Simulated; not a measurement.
Theory: DFT PBE, scalar-relativistic, plane waves, PAW. All cells share a 420 eV cutoff and Γ-centred k meshes spaced at most about 0.3 Å⁻¹ (about 0.25 or finer for metals, 2π included). No spin polarisation in the final relaxations.

Temperature and zero-point effects are left out.

Two relaxed structures of Zr2AlN:

A.

```
CELL_PARAMETERS angstrom
2.48025 -5.22865 0.00000
2.48025 5.22865 0.00000
0.00000 0.00000 3.16800
ATOMIC_POSITIONS crystal
Zr 0.68727 0.31273 0.00000
Zr 0.31273 0.68727 0.00000
Al 0.00000 0.00000 0.00000
N 0.50000 0.50000 0.00000
```

B.

```
CELL_PARAMETERS angstrom
5.09703 0.00000 0.00000
-2.54851 4.41415 0.00000
0.00000 0.00000 3.53930
ATOMIC_POSITIONS crystal
Zr 0.33333 0.66667 0.50000
Zr 0.66667 0.33333 0.50000
Al 0.00000 0.00000 0.50000
N 0.00000 0.00000 0.00000
```

Question: Which form is favoured at zero pressure, and by what margin per atom?

Answer: A is lower, by 0.58 eV/atom. A has space group Cmmm (No. 65), 20.5 Å³/atom and no gap on its mesh; B has space group P6/mmm (No. 191), 19.9 Å³/atom and no gap. Counting Al or Zr atoms around N (for each partner element, those within 1.25 times its shortest distance or 1.15 times the sum of covalent radii, where it is the nearest in units of that sum or under 1.3; a plus sign parts groups by distance over the sum of covalent radii), A has N 2+2 and B has N 2. The lower one is the more open, so pressure narrows the difference. Even the lower one lies +0.22 eV/atom against the reference forms of the elements (uncorrected), so neither is stable at this level. Both come from invented guesses. A third cell relaxed alike, in P6_3/mmc (a Materials Project cell), lies 1.32 eV/atom below the lower of the two.

Cells relaxed within their symmetry can be saddle points.

Cost: 3 of the runs behind this (PBE cell relaxation; inputs of 4 to 8 atoms) took 24 to 60 s of wall time each, on one thread of AMD EPYC 9R45 (Zen 5). Launch command: `dft run input.yaml --threads 1 --pin off --max-ram 2560MiB --backend cpu --events-out ev --progress --plain --runs-dir out`. The hosts were shared, so the times are rough. The program was a development build.
